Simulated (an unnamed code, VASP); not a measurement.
## CdI2 in VASP and in the unnamed code

The input INCAR:

```
ALGO     = Normal         # electronic algorithm
EDIFF    = 1E-7           # SCF threshold, eV
ENCUT    = 520            # plane-wave cutoff, eV
GGA      = PS             # functional
ISIF     = 2              # what is computed and relaxed
ISMEAR   = -1             # smearing method
LASPH    = True           # aspherical terms in the spheres
LCHARG   = False          # write CHGCAR
LREAL    = False          # projectors in reciprocal space
LWAVE    = False          # write WAVECAR
NBANDS   = 20             # bands
NELM     = 100            # most SCF steps
PREC     = Accurate       # precision mode
SIGMA    = 0.05           # smearing width, eV
```

File KPOINTS:

```
k-points
0
Gamma
  7 7 4
```

Contents of POSCAR:

```
CdI2
1.0
    4.1866416174      0.0000000000      0.0000000000
   -2.0933208087      3.6257379972      0.0000000000
    0.0000000000      0.0000000000      6.7662994471
I Cd
2 1
Direct
    0.6666666667      0.3333333333      0.7508000000
    0.3333333333      0.6666666667      0.2492000000
    0.0000000000      0.0000000000      0.0000000000
```

input.yaml

```yaml
crystal:
  lattice:
    - [4.1866416174, 0.0, 0.0]
    - [-2.0933208087, 3.6257379972, 0.0]
    - [0.0, 0.0, 6.7662994471]
  atoms:
    - { symbol: I, position: [0.6666666667, 0.3333333333, 0.7508] }
    - { symbol: I, position: [0.3333333333, 0.6666666667, 0.2492] }
    - { symbol: Cd, position: [0.0, 0.0, 0.0] }
hamiltonian:
  xc: pbesol
  pseudopotentials: { kind: paw }
kpoints:
  mp_grid: { grid: [7, 7, 4] }
scf:
  occupations: { method: fermi_dirac, width: 0.05 }
output:
  forces: true
  stress: true
  eigenvalues: true
```

Change from the starting cell: volume scaled by 0.96.

Alike in both runs: task single point; functional PBEsol; k mesh 7 × 7 × 4; occupations fermi-dirac, width 0.05 eV; no spin polarisation.

|  | VASP | unnamed code |
| --- | --- | --- |
| version | VASP 6.6.1 | unnamed code |
| potentials or method | VASP PAW PBE potentials, release 64 (I, Cd) | unnamed-code PAW |
| plane-wave cutoff (eV) | 520 | 420 |
| valence electrons in the cell | 26 | 54 |

The unnamed code gave:

| Property | Result |
| --- | --- |
| gap on the k mesh at the Fermi level (eV) | 2.37 |
| least direct gap on the mesh (eV) | 2.67 |
| pressure (GPa) | 1.1 |
| largest component of the traceless stress (GPa) | 0.09 |
| rms of the force components (eV/Å) | 0.067 |

Problem. Estimate VASP's values.

Solution. gap on the k mesh at the Fermi level (eV): 2.36; least direct gap on the mesh (eV): 2.65; pressure (GPa): 1.3; largest component of the traceless stress (GPa): 0.07; rms of the force components (eV/Å): 0.080.

Atom by atom the forces differ by 0.014 eV/Å (rms over components). The two sets of potentials don't hold the same shells in valence.

Caveats: spin-orbit coupling is left out, which moves the levels of the heavy elements; this functional lacks dispersion, which binds the layers, so the pressure and a relaxed spacing across them are unreliable; the PAW data sets were made with another functional, which shifts forces and pressure a little (VASP); an odd mesh through Γ misses points on the zone boundary, where band edges often lie (VASP); odd divisions of the mesh miss points on the zone boundary, where band edges often lie, so the gap on the mesh can be too wide (unnamed code); the PAW data sets come from PBE, with cores solved anew for the run's functional, which leaves a small shift of forces and pressure (unnamed code).

Cost of the runs:

- unnamed code: 3.8 s of wall time on 2 threads of an Intel Xeon at 2.7 GHz, started by `dft run input.yaml --threads 2 --pin off --max-ram 5632MiB --backend cpu --events-out ev --progress --plain --runs-dir out`.

Each time is that of a single run on a host shared with other jobs, which can slow it. A time includes anything else that the run computed. The unnamed code was a development build.
